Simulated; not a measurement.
# AlIr (Pm-3m): further runs

One crystal, AlIr, is run at these levels: r2SCAN; tasks: single point, equation of state.

Program: an electronic-structure code. These are calculated values, not measurements. Logs are shortened: lines on timing, memory, paths and dates and some standing lists are left out, and cuts for length are marked.

## Step 1: Starting point

Symmetry: Pm-3m, No. 221, cubic system. The conventional cell has a = 2.995 Å, b = 2.995 Å, c = 2.995 Å, α = 90.00°, β = 90.00°, γ = 90.00°. Ir (site symmetry m-3m) has 8 Al at 2.59 Å as nearest neighbours. Around Al (site symmetry m-3m) lie 8 Ir at 2.59 Å.

The cell comes from a database or a generator and needn't be the stable form of this composition.

## Step 2: Single point, r2SCAN, 12.62 Å³/atom (volume scaled by 0.94)

File input.yaml:

```yaml
crystal:
  lattice:
    - [2.9334243328, 0.0, 0.0]
    - [0.0, 2.9334243328, 0.0]
    - [0.0, 0.0, 2.9334243328]
  atoms:
    - { symbol: Ir, position: [0.5, 0.5, 0.5] }
    - { symbol: Al, position: [0.0, 0.0, 0.0] }
hamiltonian:
  xc: r2scan
  pseudopotentials: { kind: paw }
kpoints:
  mp_grid: { grid: [9, 9, 9] }
scf:
  occupations: { method: fermi_dirac, width: 0.05 }
output:
  forces: true
  stress: true
  eigenvalues: true
  write_density: true
  write_potential: true
  elf: true
  volumetric_format: npy
```

Potentials or basis: built-in PAW.

Command:

```
$ dft run input.yaml --threads 2 --pin off --max-ram 5632MiB --backend cpu --events-out ev --progress --plain --runs-dir out
```

Log:

```text
Warning: RAYON_NUM_THREADS=2 ignored (pool sized by the plan → 2); use --threads N
Engine: dft, aarch64-unknown-linux-gnu
Pseudopotentials: kind: paw
Pseudopotential: Ir, paw, valence charge 17, recommended cutoff 500 eV (meta_gga), Ir.paw
Pseudopotential: Al, paw, valence charge 3, recommended cutoff 500 eV (meta_gga), Al.paw
Functional definition: r2SCAN
  parameter k0 = 0.174
  parameter k1 = 0.065
  parameter a1 = 4.9479
  exchange = r2scan_x(k0 = k0, k1 = k1, a1 = a1)
  correlation = r2scan_c
Crystal: 2 atoms, lattice volume = 25.242 Å³
Basis set: ecut = 500 eV, 619 PW (Γ), exchange–correlation on 96×96×96 points (64 copies of the dense FFT grid, shifted against one another)
Bands: 14, of which v1, the nominal top of the filled ones, is band 10 counted from 1 (9 counted from 0)
Symmetry: 48 space group operations
Space group: Pm-3m (ITA 221), of the structure as read, at distance tolerance 2.9e-5 Å
k-points: 35 of 729
Non-local potential: Ir, projectors of the file, l = 0: 3, l = 1: 2, l = 2: 2, l = 3: 1
Non-local potential: Al, projectors of the file, l = 0: 2, l = 1: 2, l = 2: 1
PAW form: soft (Blöchl's): semilocal exchange-correlation on the pseudo side does not see the compensation charge
PAW frozen core: Ir, regenerated for the run's functional (the file was generated under x = pbe(κ = 0.804, μ = 0.2195149727645171), c = pbe(β = 0.06672455060314922))
PAW frozen core: Al, regenerated for the run's functional (the file was generated under x = pbe(κ = 0.804, μ = 0.2195149727645171), c = pbe(β = 0.06672455060314922))
PAW one-centre angular grid: Ir, 590 points (default); XC on 160 Gauss nodes
PAW one-centre angular grid: Al, 302 points (default); XC on 160 Gauss nodes
Initial density: superposition of atomic densities (neutral atoms: chi_scale 0, normalization atom), corrected by the library's trained network
Initial wavefunctions: pseudopotential atomic-orbital guess
Functional: x = r2scan, c = r2scan; τ floored in thin density (d = 2e-4 eV/Å³)
SCF iter   1: F=—  HF=-12491.099965 eV  |F-HF|=—  |Δ(HF+E_count)|=         —  Δρ=1.13e-2  dr2=3.91e-2  dr2_τ=8.14e-2  ethr=1.77e-3  ⟨swp⟩=5.5  Hψ=2492  notcnv=0
preconditioner: auto → none  [insulator: Δε(μ)=0.158 eV  Ē_g=10.924 eV  σ=0.050 eV  W_gap=0.60  n_scr=6 (ndim 8)  ℏωp=25.6 eV  f_vac=0.000  D(μ)=0.35/eV (n_scr^D=0)  ε∞_Penn≈6.5]
SCF iter   2: F=—  HF=-12491.140476 eV  |F-HF|=—  |Δ(HF+E_count)|=   4.05e-2  Δρ=8.27e-3  dr2=1.62e-2  dr2_τ=5.02e-3  ethr=1.96e-4  ⟨swp⟩=2.1  Hψ=1106  notcnv=0
SCF iter   3: F=—  HF=-12491.137105 eV  |F-HF|=—  |Δ(HF+E_count)|=   3.37e-3  Δρ=3.47e-3  dr2=1.03e-3  dr2_τ=1.26e-4  ethr=8.11e-5  ⟨swp⟩=2.2  Hψ=782  notcnv=0
SCF iter   4: F=—  HF=-12491.137301 eV  |F-HF|=—  |Δ(HF+E_count)|=   1.96e-4  Δρ=2.25e-4  dr2=1.36e-5  dr2_τ=2.95e-6  ethr=5.15e-6  ⟨swp⟩=2.9  Hψ=858  notcnv=0
SCF iter   5: F=—  HF=-12491.137289 eV  |F-HF|=—  |Δ(HF+E_count)|=   1.23e-5  Δρ=9.02e-5  dr2=8.58e-7  dr2_τ=1.53e-7  ethr=6.79e-8  ⟨swp⟩=2.6  Hψ=827  notcnv=0
SCF iter   6: F=-12491.137290 eV  HF=-12491.137290 eV  |F-HF|=6.19e-9  |Δ(HF+E_count)|=   6.06e-7  Δρ=7.67e-6  dr2=4.11e-9  dr2_τ=8.61e-10  ethr=5.00e-10  ⟨swp⟩=8.9  Hψ=3277  notcnv=0
SCF 1 converged in 6 iterations: F = -12491.137290 eV  dr2 = 4.11e-9
SCF converged after 6 iterations
Free energy (F): -12491.137290 eV
Harris-Foulkes:  -12491.137290 eV  (|F-HF|=6.19e-9)
Internal energy: -12491.135097 eV  (E = F + TS)
E sigma→0 (E₀):  -12491.136194 eV
Entropy (-TS):   -0.002192 eV (-1.096 meV/atom)
Fermi energy:    20.354976 eV
--- Per-component energies (eV) ---
  E_band       = -155.452290
  E_kinetic    = 656.505208
  E_local      = -1566.654756  (includes V_loc(G=0)·N_el)
  E_nonlocal   = 83.411944
  E_hartree    = 632.081933
  E_xc         = -296.368645
  E_vxc        = -371.400902  (∫ρ·V_xc dr)
  E_paw        = -9723.730664  (= ΣΔE_a)
  E_vpaw       = -244.253474  (= ΣTr[D̂ρ^β])
  E_aug_tail   = -0.000017  (compensation charges beyond the density's cutoff)
  E_vtau       = 22.774412  (kinetic-family band-sum trace: ∫τ·v_τ [+ j·A + Jᵃ·Aᵃ] dr)
  E_ewald      = -2276.003099
  E_core_change = -0.377002  (= ΣΔE_core)
  E_smearing   = -0.002192  (= −TS)
  E_closure    = -0.000000  (closes the sum)
  Σ components = -12491.137290   (vs F -12491.137290, Δ=0.00e0)
--- Forces (eV/Å), atoms counted from 1 ---
  atom   1  Ir     0.00000000    -0.00000000     0.00000000
  atom   2  Al    -0.00000000     0.00000000     0.00000000
  max |Σ_I F_I| component: 6.54e-30 eV/Å
--- Stress (GPa, compression-positive) ---
       17.091312       0.000000       0.000000
        0.000000      17.091312       0.000000
        0.000000       0.000000      17.091312
  P = ⅓ Tr σ = 17.0913 GPa (170.913 kbar)
--- Band table (eV; the first three rows and the last of 35) ---
  k-point 0: bands = ["-74.6621", "-30.9094", "-30.9094", "-30.9094", "6.8376", "13.6935", "13.6935", "18.2370", "18.2370", "18.2370", "25.0601", "25.0601", "25.0601", "30.9056"]
  k-point 1: bands = ["-74.6611", "-30.9357", "-30.9073", "-30.9073", "7.1148", "13.7884", "13.8058", "17.8873", "17.8873", "18.2735", "23.9120", "25.6011", "25.6011", "30.1447"]
  k-point 2: bands = ["-74.6584", "-31.0018", "-30.9018", "-30.9018", "7.9069", "13.9660", "14.0425", "17.1546", "17.1546", "18.3677", "22.0691", "26.8947", "26.8947", "28.5950"]
  k-point 34: bands = ["-74.6364", "-31.0769", "-31.0765", "-31.0765", "12.5296", "12.7348", "12.7348", "19.6285", "19.6285", "21.0684", "22.5268", "22.9974", "22.9974", "28.4079"]
```

It took 1.5 s on 2 threads of Arm Neoverse V2, shared host; peak memory 0.29 GiB.

Results:

| Item | Value |
| --- | --- |
| Free energy | -12491.1373 eV |
| Pressure | 17.1 GPa |
| Band gap on the k mesh | none (metal or under the smearing width) |

Caveat: the PAW data sets come from PBE, with cores solved anew for the run's functional, which leaves a small shift of forces and pressure.

## Step 3: Single point, r2SCAN, 12.89 Å³/atom (volume scaled by 0.96)

File input.yaml:

```yaml
crystal:
  lattice:
    - [2.9540829313, 0.0, 0.0]
    - [0.0, 2.9540829313, 0.0]
    - [0.0, 0.0, 2.9540829313]
  atoms:
    - { symbol: Ir, position: [0.5, 0.5, 0.5] }
    - { symbol: Al, position: [0.0, 0.0, 0.0] }
hamiltonian:
  xc: r2scan
  pseudopotentials: { kind: paw }
kpoints:
  mp_grid: { grid: [9, 9, 9] }
scf:
  occupations: { method: fermi_dirac, width: 0.05 }
output:
  forces: true
  stress: true
  eigenvalues: true
```

Potentials or basis: built-in PAW.

Command:

```
$ dft run input.yaml --threads 2 --pin off --max-ram 5632MiB --backend cpu --events-out ev --progress --plain --runs-dir out
```

Wall time 1.1 s (2 threads of Arm Neoverse V2, shared host); peak memory 0.28 GiB.

The run converged. Its results:

| Property | Result |
| --- | --- |
| Free energy | -12491.1834 eV |
| Pressure | 10.5 GPa |
| Band gap on the k mesh | none (metal or under the smearing width) |

Caveat: the PAW data sets come from PBE, with cores solved anew for the run's functional, which leaves a small shift of forces and pressure.

## Step 4: Single point, r2SCAN, 13.16 Å³/atom (volume scaled by 0.98)

Edit input.yaml of step 3 so:

```diff
@@ -2,5 +2,5 @@
   lattice:
-    - [2.9540829313, 0.0, 0.0]
-    - [0.0, 2.9540829313, 0.0]
-    - [0.0, 0.0, 2.9540829313]
+    - [2.9744565609, 0.0, 0.0]
+    - [0.0, 2.9744565609, 0.0]
+    - [0.0, 0.0, 2.9744565609]
   atoms:
```

Command:

```
$ dft run input.yaml --threads 2 --pin off --max-ram 5632MiB --backend cpu --events-out ev --progress --plain --runs-dir out
```

Wall time 1.1 s (2 threads of Arm Neoverse V2, shared host); peak memory 0.27 GiB.

Results (log left out):

```
Free energy            : -12491.2086 eV
Pressure               : 4.7 GPa
Band gap on the k mesh : none (metal or under the smearing width)
```

Caveat: the PAW data sets come from PBE, with cores solved anew for the run's functional, which leaves a small shift of forces and pressure.

## Step 5: Single point, r2SCAN, 13.43 Å³/atom

Edit input.yaml of step 4 so:

```diff
@@ -2,5 +2,5 @@
   lattice:
-    - [2.9744565609, 0.0, 0.0]
-    - [0.0, 2.9744565609, 0.0]
-    - [0.0, 0.0, 2.9744565609]
+    - [2.99455485, 0.0, 0.0]
+    - [0.0, 2.99455485, 0.0]
+    - [0.0, 0.0, 2.99455485]
   atoms:
```

Command:

```
$ dft run input.yaml --threads 2 --pin off --max-ram 5632MiB --backend cpu --events-out ev --progress --plain --runs-dir out
```

It took 1.1 s on 2 threads of Arm Neoverse V2, shared host; peak memory 0.3 GiB.

The run converged. Its results:

```yaml
Free_energy: -12491.2153 eV
Pressure: -0.6 GPa
Band_gap_on_the_k_mesh: none (metal or under the smearing width)
```

Caveat: the PAW data sets come from PBE, with cores solved anew for the run's functional, which leaves a small shift of forces and pressure.

## Step 6: Single point, r2SCAN, 13.70 Å³/atom (volume scaled by 1.02)

Edit input.yaml of step 5 so:

```diff
@@ -2,5 +2,5 @@
   lattice:
-    - [2.99455485, 0.0, 0.0]
-    - [0.0, 2.99455485, 0.0]
-    - [0.0, 0.0, 2.99455485]
+    - [3.014386917, 0.0, 0.0]
+    - [0.0, 3.014386917, 0.0]
+    - [0.0, 0.0, 3.014386917]
   atoms:
```

Potentials or basis: built-in PAW.

Command:

```
$ dft run input.yaml --threads 2 --pin off --max-ram 5632MiB --backend cpu --events-out ev --progress --plain --runs-dir out
```

Wall time 1.1 s (2 threads of Arm Neoverse V2, shared host); peak memory 0.3 GiB.

It converged, with:

| Quantity | Value |
| --- | --- |
| Free energy | -12491.2052 eV |
| Pressure | -5.3 GPa |
| Band gap on the k mesh | none (metal or under the smearing width) |

Caveat: the PAW data sets come from PBE, with cores solved anew for the run's functional, which leaves a small shift of forces and pressure.

## Step 7: Single point, r2SCAN, 13.96 Å³/atom (volume scaled by 1.04)

Edit input.yaml of step 6 so:

```diff
@@ -2,5 +2,5 @@
   lattice:
-    - [3.014386917, 0.0, 0.0]
-    - [0.0, 3.014386917, 0.0]
-    - [0.0, 0.0, 3.014386917]
+    - [3.0339614065, 0.0, 0.0]
+    - [0.0, 3.0339614065, 0.0]
+    - [0.0, 0.0, 3.0339614065]
   atoms:
```

Command:

```
$ dft run input.yaml --threads 2 --pin off --max-ram 5632MiB --backend cpu --events-out ev --progress --plain --runs-dir out
```

Run time: 1.1 s. Hardware: 2 threads of Arm Neoverse V2, shared host; peak memory 0.31 GiB.

Results (log left out):

```
Free energy            : -12491.1803 eV
Pressure               : -9.5 GPa
Band gap on the k mesh : none (metal or under the smearing width)
```

Caveat: the PAW data sets come from PBE, with cores solved anew for the run's functional, which leaves a small shift of forces and pressure.

## Step 8: Single point, r2SCAN, 14.23 Å³/atom (volume scaled by 1.06)

Edit input.yaml of step 7 so:

```diff
@@ -2,5 +2,5 @@
   lattice:
-    - [3.0339614065, 0.0, 0.0]
-    - [0.0, 3.0339614065, 0.0]
-    - [0.0, 0.0, 3.0339614065]
+    - [3.0532865225, 0.0, 0.0]
+    - [0.0, 3.0532865225, 0.0]
+    - [0.0, 0.0, 3.0532865225]
   atoms:
```

Command:

```
$ dft run input.yaml --threads 2 --pin off --max-ram 5632MiB --backend cpu --events-out ev --progress --plain --runs-dir out
```

It took 1.1 s on 2 threads of Arm Neoverse V2, shared host; peak memory 0.3 GiB.

It converged, with:

```yaml
Free_energy: -12491.1420 eV
Pressure: -13.3 GPa
Band_gap_on_the_k_mesh: none (metal or under the smearing width)
```

Caveat: the PAW data sets come from PBE, with cores solved anew for the run's functional, which leaves a small shift of forces and pressure.

## Step 9: Equation of state, r2SCAN

Potentials or basis: built-in PAW.

This step only gathers the single runs of the series.

Results:

| Quantity | Value |
| --- | --- |
| Equilibrium volume | 13.39 Å³/atom |
| Bulk modulus | 251 GPa |
| Pressure derivative of the bulk modulus | 4.6 |

Energy against volume, from the lowest point:
| volume (Å³/atom) | energy (meV/atom) |
| --- | --- |
| 12.621 | 38.99 |
| 12.890 | 15.94 |
| 13.158 | 3.32 |
| 13.427 | 0.00 |
| 13.695 | 5.03 |
| 13.964 | 17.50 |
| 14.232 | 36.64 |

Caveat: the PAW data sets were made with another functional, which shifts forces and pressure a little. Spin-orbit coupling is left out, which matters for the levels of Ir.
